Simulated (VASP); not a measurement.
# BP (F-43m) in VASP: notebook

One crystal, BP, is run at these levels: r2SCAN; tasks: single point.

Program: VASP 6.6.1. These are calculated values, not measurements. Logs are shortened: lines on timing, memory, paths and dates and some standing lists are left out, and cuts for length are marked.

## 1. The structure

Symmetry: F-43m, No. 216, cubic system. Conventional cell: a = 4.538 Å, b = 4.538 Å, c = 4.538 Å, α = 90.00°, β = 90.00°, γ = 90.00°. P (site symmetry -43m) is surrounded by 4 B at 1.97 Å. B (site symmetry -43m) has 4 P at 1.97 Å as nearest neighbours.

## 2. Single point, r2SCAN

Input file INCAR:

```
SYSTEM = BP
PREC = Accurate
ENCUT = 460
EDIFF = 1E-7
ISMEAR = 0
SIGMA = 0.05
LREAL = .FALSE.
LASPH = .TRUE.
NELM = 100
ALGO = Normal
ISIF = 2
LWAVE = .FALSE.
LCHARG = .FALSE.
METAGGA = R2SCAN
LMIXTAU = .TRUE.
ADDGRID = .TRUE.
```

Input file KPOINTS:

```
regular mesh
0
G
  5 5 5
  0 0 0
```

Input file POSCAR:

```
BP
1.0
    0.0000000000      2.2690000000      2.2690000000
    2.2690000000      0.0000000000      2.2690000000
    2.2690000000      2.2690000000      0.0000000000
P B
1 1
Direct
    0.7505190000      0.7644060000      0.7695830000
   -0.0083380000     -0.0190460000     -0.0237920000
```

Potentials or basis: VASP PAW PBE potentials, release 64 (P, B).

Run with:

```bash
> cat potpaw_PBE.64/P/POTCAR potpaw_PBE.64/B/POTCAR > POTCAR
> mpirun -np 1 vasp_std > vasp.out
```

OUTCAR:

```text
SYSTEM = BP
   PREC = Accurate
   ENCUT = 460
   EDIFF = 1E-7
   ISMEAR = 0
   LREAL = .FALSE.
   LASPH = .TRUE.
   NELM = 100
   ISIF = 2
   METAGGA = R2SCAN

 Found     63 irreducible k-points:

 Following reciprocal coordinates:
            Coordinates               Weight
  0.000000  0.000000  0.000000      1.000000
  0.200000  0.000000  0.000000      2.000000
  0.000000  0.200000  0.000000      2.000000
  0.000000  0.000000  0.200000      2.000000
  0.200000  0.200000  0.200000      2.000000
  0.400000  0.000000  0.000000      2.000000
   k-points           NKPTS =     63   k-points in BZ     NKDIM =     63   number of bands    NBANDS=      8
   number of dos      NEDOS =    301   number of ions     NIONS =      2
   total plane-waves  NPLWV =  13824
   dimension x,y,z NGX =    24 NGY =   24 NGZ =   24
   dimension x,y,z NGXF=    48 NGYF=   48 NGZF=   48
   ions per type =               1   1
   NGX,Y,Z   is equivalent  to a cutoff of  12.43, 12.43, 12.43 a.u.
   NGXF,Y,Z  is equivalent  to a cutoff of  24.87, 24.87, 24.87 a.u.
 SYSTEM =  BP
   PREC   = accura    normal or accurate (medium, high low for compatibility)
   ISTART =      0    job   : 0-new  1-cont  2-samecut
   ICHARG =      2    charge: 1-file 2-atom 10-const
   ISPIN  =      1    spin polarized calculation?
   LNONCOLLINEAR =      F non collinear calculations
   LSORBIT =      F    spin-orbit coupling
   LASPH  =      T    aspherical Exc in radial PAW
   ENCUT  =  460.0 eV  33.81 Ry    5.81 a.u.   5.61  5.61  5.61*2*pi/ulx,y,z
   NELM   =    100;   NELMIN=  2; NELMDL= -5     # of ELM steps
   EDIFF  = 0.1E-06   stopping-criterion for ELM
   LREAL  =      F    real-space projection
   EDIFFG = 0.1E-05   stopping-criterion for IOM
   NSW    =      0    number of steps for IOM
   IBRION =     -1    ionic relax: 0-MD 1-quasi-New 2-CG
   NFREE  =      0    steps in history (QN), initial steepest desc. (CG)
   ISIF   =      2    stress and relaxation
   ISYM   =      2    0-nonsym 1-usesym 2-fastsym
   POTIM  = 0.5000    time-step for ionic-motion
   TEBEG  =    0.0;   TEEND  =   0.0 temperature during run
   PSTRESS=    0.0 pullay stress
   NELECT =       8.0000    total number of electrons
   NUPDOWN=      -1.0000    fix difference up-down
   EMIN   =  10.00;   EMAX   =-10.00  energy-range for DOS
   EFERMI =   0.00;   METHOD = LEGACY
   ISMEAR =     0;   SIGMA  =   0.05  broadening in eV -4-tet -1-fermi 0-gaus
   EFERMI_NEDOS =   21; number of points for ismear=-14 and -15
   IALGO  =     38    algorithm
   IMIX   =      4    mixing-type and parameters
     AMIX     =   0.40;   BMIX     =  1.00
     AMIX_MAG =   1.60;   BMIX_MAG =  1.00
  volume/ion in A,a.u.               =      11.68        78.83
  Fermi-wavevector in a.u.,A,eV,Ry     =   1.145320  2.164342 17.847562  1.311759
  Thomas-Fermi vector in A             =   2.282009
   LORBIT       =      0    0 simple, 1 ext, 2 COOP (PROOUT), +10 PAW based schemes
   METAGGA = R2SCAN    functional components
   LHFCALC =     F    Hartree Fock is set to
   AEXX    =    0.0000 exact exchange contribution
   IVDW    =     0    specifies the selected vdW correction
   LEPSILON=     F    determine dielectric tensor
   LRPA    =     F    only Hartree local field effects (RPA)
 non-spin polarized calculation
 Gauss-broadening in eV      SIGMA  =   0.05
  energy-cutoff  :      460.00
  volume of cell :       23.36
 maximum number of plane-waves:       531
   NGX = 11   NGY = 11   NGZ = 11

 number of electron       8.0000000 magnetization

 Free energy of the ion-electron system (eV)
  ---------------------------------------------------
  ext. energy  EPLUGINS =         0.00000000
  ---------------------------------------------------
  free energy    TOTEN  =       -16.60965678 eV

  energy without entropy =      -16.60883609  energy(sigma->0) =      -16.60924644

 E-fermi :   8.4162     XC(G=0): -11.5017

 val. band max:        8.1963906476   @ k =   0.0000   0.0000   0.0000
 cond. band min:       8.4391152612   @ k =   0.0000   0.4000   0.4000
 fundamental gap:      0.2427246136
 Fermi energy:         8.4161711254

 k-point     1 :       0.0000    0.0000    0.0000
  band No.  band energies     occupation
      1      -8.9400      2.00000
      2       5.3692      2.00000
      3       8.1964      2.00000
      4       8.8567      0.00000
      5       9.9392      0.00000
      6      10.2694      0.00000
      7      12.5217      0.00000
      8      15.1836      0.00000

 k-point     2 :       0.2000    0.0000    0.0000
  band No.  band energies     occupation
      1      -8.2011      2.00000
      2       3.2916      2.00000
      3       5.5885      2.00000
      4       7.6232      2.00000
      5      10.9848      0.00000
      6      11.2062      0.00000
      7      13.7696      0.00000
      8      16.9479      0.00000

 k-point     3 :       0.0000    0.2000    0.0000
  band No.  band energies     occupation
      1      -8.2056      2.00000
      2       3.5496      2.00000
      3       5.3663      2.00000
      4       7.4798      2.00000
      5      10.8656      0.00000
      6      11.3912      0.00000
      7      13.6285      0.00000
      8      16.9502      0.00000

 k-point     4 :       0.0000    0.0000    0.2000
  band No.  band energies     occupation
      1      -8.2073      2.00000
      2       3.6415      2.00000
      3       5.3371      2.00000
      4       7.3576      2.00000
      5      10.9266      0.00000
      6      11.3751      0.00000
      7      13.5600      0.00000
      8      16.9559      0.00000

 k-point     5 :       0.2000    0.2000    0.2000
  band No.  band energies     occupation
      1      -8.1816      2.00000
      2       2.5327      2.00000
      3       6.7067      2.00000
      4       7.1368      2.00000
      5      12.0588      0.00000
      6      12.2232      0.00000
      7      12.6399      0.00000
      8      16.7638      0.00000

 k-point     6 :       0.4000    0.0000    0.0000
  band No.  band energies     occupation
      1      -6.2410      2.00000
      2      -1.0202      2.00000
      3       4.5962      2.00000
      4       6.8267      2.00000
      5      10.7886      0.00000
      6      11.1951      0.00000
      7      14.0268      0.00000
      8      18.0900      0.00000

 [... further k-points ...]

------------------------ aborting loop because EDIFF is reached ----------------------------------------

  FORCE on cell =-STRESS in cart. coord.  units (eV):
  Direction    XX          YY          ZZ          XY          YZ          ZX
  --------------------------------------------------------------------------------------
  -------------------------------------------------------------------------------------
  Total        0.6877515      0.9372864      1.0045729      1.4120031      1.7620253      1.4650550
  in kB       47.1637875     64.2760832     68.8903790     96.8306258    120.8340248    100.4687558
  external PRESSURE =      60.1100832 kB  Pullay stress =       0.0000000 kB

 VOLUME and BASIS-vectors are now :
 -----------------------------------------------------------------------------
  energy-cutoff  :      460.00
  volume of cell :       23.36
      direct lattice vectors                 reciprocal lattice vectors
     0.000000000  2.269000000  2.269000000    -0.220361393  0.220361393  0.220361393
     2.269000000  0.000000000  2.269000000     0.220361393 -0.220361393  0.220361393
     2.269000000  2.269000000  0.000000000     0.220361393  0.220361393 -0.220361393

 POSITION                                       TOTAL-FORCE (eV/Angst)
 -----------------------------------------------------------------------------------
      3.48062      3.44911      3.43736        -3.991251     -3.384881     -3.228005
      4.44080      4.46510      4.47587         3.991251      3.384881      3.228005
 -----------------------------------------------------------------------------------
    total drift:                                0.000157      0.000157      0.000141

  FREE ENERGIE OF THE ION-ELECTRON SYSTEM (eV)
  ---------------------------------------------------
  free  energy   TOTEN  =       -16.6096567821 eV

  energy  without entropy=      -16.6088360932  energy(sigma->0) =      -16.60924644
```

OSZICAR:

```text
N       E                     dE             d eps       ncg     rms          rms(c)
DAV:   1     0.257211686640E+01    0.25721E+01   -0.38754E+03  1024   0.830E+02
DAV:   2    -0.183258735296E+02   -0.20898E+02   -0.20185E+02  1552   0.107E+02
DAV:   3    -0.185387148366E+02   -0.21284E+00   -0.21273E+00  1200   0.142E+01
DAV:   4    -0.185392420353E+02   -0.52720E-03   -0.52720E-03  1664   0.695E-01
DAV:   5    -0.185392421556E+02   -0.12024E-06   -0.11972E-06  1208   0.965E-03    0.826E+00
DAV:   6    -0.165793054826E+02    0.19599E+01   -0.14898E+00  1552   0.846E+00    0.501E+00
DAV:   7    -0.164313582924E+02    0.14795E+00   -0.44059E-01  1160   0.483E+00    0.139E+00
DAV:   8    -0.164901045673E+02   -0.58746E-01   -0.22734E-01  1072   0.460E+00    0.571E-01
DAV:   9    -0.165675548646E+02   -0.77450E-01   -0.10835E-02  1552   0.102E+00    0.395E-01
DAV:  10    -0.165760650287E+02   -0.85102E-02   -0.93969E-04  1288   0.304E-01    0.342E-01
DAV:  11    -0.166086087114E+02   -0.32544E-01   -0.99213E-03  1024   0.113E+00    0.104E-01
DAV:  12    -0.166090842376E+02   -0.47553E-03   -0.27944E-03  1616   0.553E-01    0.934E-02
DAV:  13    -0.166089640048E+02    0.12023E-03   -0.26108E-05  1160   0.557E-02    0.112E-01
DAV:  14    -0.166095224650E+02   -0.55846E-03   -0.23625E-04  1128   0.165E-01    0.294E-02
DAV:  15    -0.166096478777E+02   -0.12541E-03   -0.46002E-05  1584   0.683E-02    0.122E-02
DAV:  16    -0.166096568577E+02   -0.89800E-05   -0.32537E-06  1048   0.223E-02    0.100E-02
DAV:  17    -0.166096567821E+02    0.75545E-07   -0.31137E-07  1592   0.605E-03
   1 F= -.16609657E+02 E0= -.16609246E+02  d E =-.820689E-03
```

stdout:

```text
POSCAR found type information on POSCAR P B
 POSCAR found :  2 types and       2 ions
 scaLAPACK will be used
 -----------------------------------------------------------------------------
|                                                                             |
|                                                                             |
|     You enforced a specific xc type in the INCAR file but a different       |
|     I HOPE YOU KNOW WHAT YOU ARE DOING!                                     |
|                                                                             |
 -----------------------------------------------------------------------------

 LDA part: xc-table for (None), standard interpolation
 POSCAR, INCAR and KPOINTS ok, starting setup
 FFT: planning ... GRIDC
 FFT: planning ... GRID_SOFT
 FFT: planning ... GRID
 WAVECAR not read
 entering main loop
```

Run time: 21 s. Hardware: 1 thread of Intel Xeon 6975P-C (Granite Rapids), shared host; peak memory 0.18 GiB.

These settings aren't checked as converged: the numbers below hold their error.

Results:

| Item | Value |
| --- | --- |
| Free energy | -16.6097 eV |
| Pressure | 6.0 GPa |
| Largest force | 6.149 eV/Å |
| Band gap on the k mesh | none (metal or under the smearing width) |

Caveat: the k mesh is coarse (spacing up to 0.48 Å⁻¹), so the values aren't converged; the PAW data sets were made with another functional, which shifts forces and pressure a little.

## 3. Single point, r2SCAN

Edit INCAR of step 2 so:

```diff
@@ -7,3 +7,3 @@
 LREAL = .FALSE.
-LASPH = .TRUE.
+LASPH = .FALSE.
 NELM = 100
@@ -15,2 +15,2 @@
 LMIXTAU = .TRUE.
-ADDGRID = .TRUE.
+ADDGRID = .FALSE.
```

KPOINTS is that of step 2.

Input file POSCAR:

```
BP
1.0
    0.0000000000      2.2690000000      2.2690000000
    2.2690000000      0.0000000000      2.2690000000
    2.2690000000      2.2690000000      0.0000000000
P B
1 1
Direct
    0.7500000000      0.7500000000      0.7500000000
    0.0000000000      0.0000000000      0.0000000000
```

Potentials or basis: VASP PAW PBE potentials, release 64 (P, B).

Run with:

```bash
> cat potpaw_PBE.64/P/POTCAR potpaw_PBE.64/B/POTCAR > POTCAR
> mpirun -np 1 vasp_std > vasp.out
```

It took 6.9 s on 1 thread of Intel Xeon 6975P-C (Granite Rapids), shared host; peak memory 0.13 GiB.

The run converged, but some of its settings lie outside the range that counts as converged, so its numbers aren't taken as properties of the crystal.

Results:

| Property | Result |
| --- | --- |
| Free energy | -17.2578 eV |
| Pressure | -0.3 GPa |
| Band gap on the k mesh | 1.44 eV, indirect (least direct gap 3.64 eV) |

Caveat: the k mesh is coarse (spacing up to 0.48 Å⁻¹), so the values aren't converged; the PAW data sets were made with another functional, which shifts forces and pressure a little; an odd mesh through Γ misses points on the zone boundary, where band edges often lie.

## 4. Single point, r2SCAN

INCAR is that of step 3.

KPOINTS is that of step 3.

Input file POSCAR:

```
BP
1.0
    0.0000000000      2.2690000000      2.2690000000
    2.2690000000      0.0000000000      2.2690000000
    2.2690000000      2.2690000000      0.0000000000
P B
1 1
Direct
    0.7505190000      0.7644060000      0.7695830000
   -0.0083380000     -0.0190460000     -0.0237920000
```

Run with:

```bash
> cat potpaw_PBE.64/P/POTCAR potpaw_PBE.64/B/POTCAR > POTCAR
> mpirun -np 1 vasp_std > vasp.out
```

Run time: 18 s. Hardware: 1 thread of Intel Xeon 6975P-C (Granite Rapids), shared host; peak memory 0.14 GiB.

These settings aren't checked as converged: the numbers below hold their error.

What came out:

* Free energy: -16.6083 eV
* Pressure: 6.1 GPa
* Largest force: 6.163 eV/Å
* Band gap on the k mesh: none (metal or under the smearing width)

Caveat: the k mesh is coarse (spacing up to 0.48 Å⁻¹), so the values aren't converged; the PAW data sets were made with another functional, which shifts forces and pressure a little.

## 5. Single point, r2SCAN

Input file INCAR:

```
SYSTEM = BP
PREC = Normal
ENCUT = 460
EDIFF = 1E-4
ISMEAR = 0
SIGMA = 0.05
LREAL = Auto
LASPH = .TRUE.
NELM = 100
ALGO = Normal
ISIF = 2
LWAVE = .FALSE.
LCHARG = .FALSE.
METAGGA = R2SCAN
LMIXTAU = .TRUE.
ADDGRID = .FALSE.
```

KPOINTS is that of step 4.

Input file POSCAR:

```
BP
1.0
    0.0000000000      2.2690000000      2.2690000000
    2.2690000000      0.0000000000      2.2690000000
    2.2690000000      2.2690000000      0.0000000000
P B
1 1
Direct
    0.7500000000      0.7500000000      0.7500000000
    0.0000000000      0.0000000000      0.0000000000
```

Run with:

```bash
> cat potpaw_PBE.64/P/POTCAR potpaw_PBE.64/B/POTCAR > POTCAR
> mpirun -np 1 vasp_std > vasp.out
```

Run time: 5.9 s. Hardware: 1 thread of Intel Xeon 6975P-C (Granite Rapids), shared host; peak memory 0.11 GiB.

These settings aren't checked as converged: the numbers below hold their error.

What came out:

| Quantity | Value |
| --- | --- |
| Free energy | -17.2587 eV |
| Pressure | 0.5 GPa |
| Band gap on the k mesh | 1.43 eV, indirect (least direct gap 3.63 eV) |

Caveat: the k mesh is coarse (spacing up to 0.48 Å⁻¹), so the values aren't converged; the PAW data sets were made with another functional, which shifts forces and pressure a little; an odd mesh through Γ misses points on the zone boundary, where band edges often lie.
